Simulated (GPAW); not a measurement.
Runs of GPAW 26.7.0 on CaCl2. The structure is tetragonal, space group P4_2/mnm (No. 136). Conventional cell: a = 6.405 Å, b = 6.405 Å, c = 4.184 Å, α = 90.00°, β = 90.00°, γ = 90.00°. Ca (site symmetry mmm) is surrounded by 6 Cl at 2.75 Å. Cl (site symmetry m2m) is surrounded by 3 Ca at 2.75 Å. The cell comes from a database or a generator and needn't be the stable form of this composition.

```tsv
level	potentials or basis	eigensolver	gap on the mesh (eV)	pressure (GPa)	relaxed volume (Å³/atom)	largest force (eV/Å)
PBEsol+D3(BJ)	PAW data sets generated in the run's folder for this functional, pw	-	5.24	-0.1	26.99	-
PBEsol	PAW data sets generated in the run's folder for this functional, pw	-	5.25	-0.1	27.88	-
BLYP	PAW data sets generated in the run's folder for this functional, pw	davidson	5.24	0.0	(b)	0.01
RPBE	the program's PAW data sets (release 1.2.1) made for this functional, pw	-	(a)	0.0	30.87	0.01
revPBE	the program's PAW data sets (release 1.2.1) made for this functional, pw	-	5.44	0.0	30.52	0.01
```

Alike in all rows: task relaxation of cell and atoms; no spin polarisation; cell relaxed; k mesh 3 × 3 × 5; cutoff (eV) 600; smearing fermi-dirac 0.05 eV.

Fill in the values left out.

(a) 5.45; (b) 30.24.

Caveats: the real-space grid changes only in steps as the cell moves; an odd mesh through Γ misses points on the zone boundary, where band edges often lie.

Wall-clock times with 6 atoms in the input: PBEsol cell relaxation, 3.6 min; PBEsol+D3(BJ) cell relaxation, 4.4 min; revPBE cell relaxation, 6.3 min; RPBE cell relaxation, 7 min; BLYP cell relaxation, 7.2 min. They ran on one thread of Arm Neoverse V2. This isn't a like-for-like benchmark. The hosts were shared with other jobs.
